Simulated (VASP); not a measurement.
LiPb:

```xyz
2
Lattice="3.5220 0.0000 0.0000 0.0000 3.5220 0.0000 0.0000 0.0000 3.5220" Properties=species:S:1:pos:R:3 pbc="T T T"
Pb    0.0000    0.0000    0.0000
Li    1.7610    1.7610    1.7610
```

| Item | Value |
| --- | --- |
| Program | VASP 6.6.1 |
| Task | single point |
| Functional | r2SCAN |
| Potentials or basis | VASP PAW PBE potentials, release 64 (Pb_d, Li_sv) |
| Cutoff | 900 eV |
| k mesh | 11 × 11 × 11 |
| Occupations | gaussian, width 0.05 eV |
| Spin | no spin polarisation |

On this cell: pressure 0.5 GPa; largest force zero by symmetry; band gap on the k mesh none (metal or under the smearing width).

The same run follows on a disturbed copy (grid = ENCUT=900 k=11x11x11 ISMEAR=0 SIGMA=0.05 PREC=Accurate EDIFF=1e-08 LREAL=False ADDGRID=False LASPH=True; atoms moved at random, drawn with an rms of 0.1 Å):

```
Pb Li
1.0
     3.52200    0.00000    0.00000
     0.00000    3.52200    0.00000
     0.00000    0.00000    3.52200
Pb Li
1 1
Direct
  0.01971 0.00085 0.00700
  0.51016 0.48663 0.46333
```

Q: What changes?

A: The energy (extrapolated to zero smearing) moves by +10.8 meV/atom; pressure 0.7 GPa; largest force 0.256 eV/Å; band gap on the k mesh none (metal or under the smearing width).

Forces on the atoms (eV/Å):
```
Pb  -0.062 -0.080 -0.235
Li   0.062  0.080  0.235
```

Stress tensor (GPa, compression positive):
```
0.80 0.04 0.10
0.04 0.76 0.16
0.10 0.16 0.45
```

Caveats: the PAW data sets were made with another functional, which shifts forces and pressure a little.

Of two timed runs behind this (r2SCAN single point; inputs of 2 atoms), the shorter took 1.8 min of wall time and the longer 25 min, on one MPI rank of Intel Xeon 6975P-C (Granite Rapids). Launch command: `mpirun -np 1 vasp_std > vasp.out`. The hosts were shared, so the times are rough.
